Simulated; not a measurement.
Clean, relaxed (111) surface of InP, space group Fm-3m (No. 225) (top face towards +c; atoms held fixed, by place in the list: 1, 2, 3, 4, 5, 6, 7, 8, 9, 10, 11, 12):

```yaml
crystal:
  lattice:
    - [7.73375, 0.00000, 0.00000]
    - [-3.86687, 6.69762, 0.00000]
    - [0.00000, 0.00000, 24.89322]
  atoms:
    - { symbol: P, position: [0.16667, 0.33333, 0.34146] }
    - { symbol: P, position: [0.16667, 0.83333, 0.34146] }
    - { symbol: P, position: [0.66667, 0.33333, 0.34146] }
    - { symbol: P, position: [0.66667, 0.83333, 0.34146] }
    - { symbol: In, position: [0.33333, 0.16667, 0.40488] }
    - { symbol: In, position: [0.33333, 0.66667, 0.40488] }
    - { symbol: In, position: [0.83333, 0.16667, 0.40488] }
    - { symbol: In, position: [0.83333, 0.66667, 0.40488] }
    - { symbol: P, position: [0.50000, 0.50000, 0.46829] }
    - { symbol: P, position: [0.50000, 0.00000, 0.46829] }
    - { symbol: P, position: [0.00000, 0.50000, 0.46829] }
    - { symbol: P, position: [0.00000, 0.00000, 0.46829] }
    - { symbol: In, position: [0.66667, 0.33333, 0.53285] }
    - { symbol: In, position: [0.66667, 0.83333, 0.53285] }
    - { symbol: In, position: [0.16667, 0.33333, 0.53285] }
    - { symbol: In, position: [0.16667, 0.83333, 0.53285] }
    - { symbol: P, position: [0.83333, 0.66667, 0.59532] }
    - { symbol: P, position: [0.83333, 0.16667, 0.59532] }
    - { symbol: P, position: [0.33333, 0.66667, 0.59532] }
    - { symbol: P, position: [0.33333, 0.16667, 0.59532] }
    - { symbol: In, position: [0.00000, 0.50000, 0.65766] }
    - { symbol: In, position: [0.00000, 0.00000, 0.65766] }
    - { symbol: In, position: [0.50000, 0.50000, 0.65766] }
    - { symbol: In, position: [0.50000, 0.00000, 0.65766] }
```

Computed with DFT PBE+D3(BJ), scalar-relativistic, plane waves, PAW. Settings: cutoff 420 eV, Γ-centred mesh 6×6×1 on the computed 24-atom cell, Gaussian smearing of 0.10 eV; no spin polarisation. The cell repeats along c with a dipole correction in the vacuum.

Ge (atom) is adsorbed on the top face, one adsorbate per 51.8 Å², and relaxed from 2 starting sites (fractions of a and b). E_ads counts from the clean slab and the free adsorbate (spin-polarised where it has unpaired electrons); negative means bound. Heights count from the highest slab atom after relaxation. Δφ is the top face's. Δp counts per cell along +c. Bonded neighbours lie within 1.25 times the sum of covalent radii (1.35 for H) and, on that scale, within 12 % of the closest. With the adsorbate the cell is lengthened along c to keep the vacuum.

| start | ends at | E_ads (eV) | height (Å) | shortest contact | Δφ (eV) | Δp (e·Å) |
| --- | --- | --- | --- | --- | --- | --- |
| top (In) at (0.00, 0.50) | (0.00, 0.50), 1 bonded neighbour (In) | -2.31 | 2.19 | Ge–In 2.60 Å | +0.15 | -0.028 |
| hollow (In-In-In) at (0.67, 0.83) | (0.67, 0.83), 3 bonded neighbours (In), largest slab move 0.6 Å | -4.14 | 1.70 | Ge–In 2.73 Å | +0.08 | -0.012 |

Among the sites tried, the lowest end comes from the hollow (In-In-In) at (0.67, 0.83) start; other sites may lie lower.

Each end is the local minimum or symmetric point that its start leads to. The slab is only 7.9 Å thick, so the energies aren't converged with thickness.

The adsorbed runs have no spin polarisation, so weakly bound open-shell ends lie too high.

The reference crystal is the rock-salt form of InP, which isn't its usual structure.

Cost: 3 runs of about 36 core-minutes in all, on Intel Xeon Platinum 8259CL (Skylake/Cascade Lake) (shared hosts).